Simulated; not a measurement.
# AlGa3N4 polymorphs, one row open

All numbers below come from an electronic-structure code, DFT PBE, scalar-relativistic, plane waves, PAW. Settings: cutoff 420 eV, Γ-centred meshes spaced at most about 0.3 Å⁻¹, and about 0.25 Å⁻¹ or finer for metals (2π included), Gaussian smearing. No spin polarisation.

These are static total energies at zero pressure. Rows are sorted by volume; energies count from the lowest form computed. Coordination counts N atoms around Al and Ga (those within 1.25 times the shortest such distance or 1.15 times the sum of covalent radii; a plus sign parts nearer from farther groups; a slash parts the counts of unlike sites). The table shows 6 of 7 forms computed.

```
row    form             source  atoms    coordination  V (Å³/atom)  gap on mesh (eV)  ΔE (meV/atom)
  1  I4/mmm           invented      8      Al 6, Ga 6          9.4              0.74            420
  2  P4/mmm           invented      8      Al 6, Ga 6          9.4              0.73            419
  3    R-3m           invented      8  Al 6, Ga 1+3/6         10.7                 0              ?
  4      Pm  Materials Project      8      Al 4, Ga 4         11.5              2.21              0
  5   P-43m  Materials Project      8      Al 4, Ga 4         11.5              2.15              7
  6   P-4m2           invented      8      Al 4, Ga 4         11.5              2.05              7
```

The cell of row 3:

```
Al Ga N
1.0
     1.54261    0.89062   10.41023
    -1.54261    0.89062   10.41023
     0.00000   -1.78125   10.41023
Al Ga N
1 3 4
Direct
  0.50000 0.50000 0.50000
  0.24258 0.24258 0.24258
  0.75742 0.75742 0.75742
  0.00000 0.00000 0.00000
  0.29960 0.29960 0.29960
  0.70040 0.70040 0.70040
  0.13024 0.13024 0.13024
  0.86976 0.86976 0.86976
```

Question: Estimate the missing energy, and say where the row ranks.

Answer: 0.59 eV/atom, which puts it above row 1, the highest in the table. Counting N atoms around Al and Ga, row 3 has Al 6, Ga 1+3/6 and the lowest form (row 4) has Al 4, Ga 4.

Materials Project cells can be hypothetical, and an observed structure of this formula, if there is one, may be missing.

Kohn–Sham gaps at this level usually fall short of measured ones. The zero gap of R-3m may come from the functional, which often closes small gaps. Cells relaxed within their symmetry can be saddle points. Some candidate types were left out of the draw beforehand, so a known form may be missing.
